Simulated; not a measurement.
**TaIn2S2: the effect of functional**

The system is TaIn2S2, a slab with vacuum.

```
In S Ta
1.0
     3.31575    0.00000    0.00000
    -1.65788    2.87152    0.00000
     0.00000    0.00000   23.83041
In S Ta
2 2 1
Direct
  0.66667 0.33333 0.31472
  0.66667 0.33333 0.68528
  0.66667 0.33333 0.43482
  0.66667 0.33333 0.56518
  0.00000 0.00000 0.50000
```

The cell isn't the ideal one: the (0 0 1) slab of TaInS2, cut from the database cell, not relaxed.

Alike in all runs:

- Program: an electronic-structure code
- Task: projected density of states
- Potentials or basis: built-in PAW
- k mesh: 9 × 9 × 1
- Occupations: fermi-dirac, width 0.05 eV
- Spin: no spin polarisation

```csv
functional,cutoff,largest force (eV/Å),work function (eV)
LDA,420 eV (not typed: the program's choice for these potentials),0.46,3.77
PBE,420 eV (not typed: the program's choice for these potentials),0.44,3.46
PBEsol,420 eV (not typed: the program's choice for these potentials),?,?
RPBE,420 eV (not typed: the program's choice for these potentials),0.54,3.32
revPBE,420 eV (not typed: the program's choice for these potentials),0.51,3.33
BLYP,420 eV (not typed: the program's choice for these potentials),0.69,3.15
r2SCAN,500 eV (not typed: the program's choice for these potentials),0.38,3.53
```

Question: What does the run with functional PBEsol give?

Answer: Largest force 0.37 eV/Å; work function 3.57 eV.

Caveats: the density of states is complete only up to the lowest level of the last band computed; the PAW data sets come from PBE, with cores solved anew for the run's functional, which leaves a small shift of forces and pressure (some runs).

Cost: 7 timed runs behind this (inputs of 5 atoms) took 7 to 16 s of wall time each (median 7.2 s), on 4 threads of Arm Neoverse V2. Launch command: `dft run input.yaml --threads 4 --pin off --max-ram 11264MiB --backend cpu --events-out ev --progress --plain --runs-dir out`. The hosts were shared with other jobs. The program was a development build.
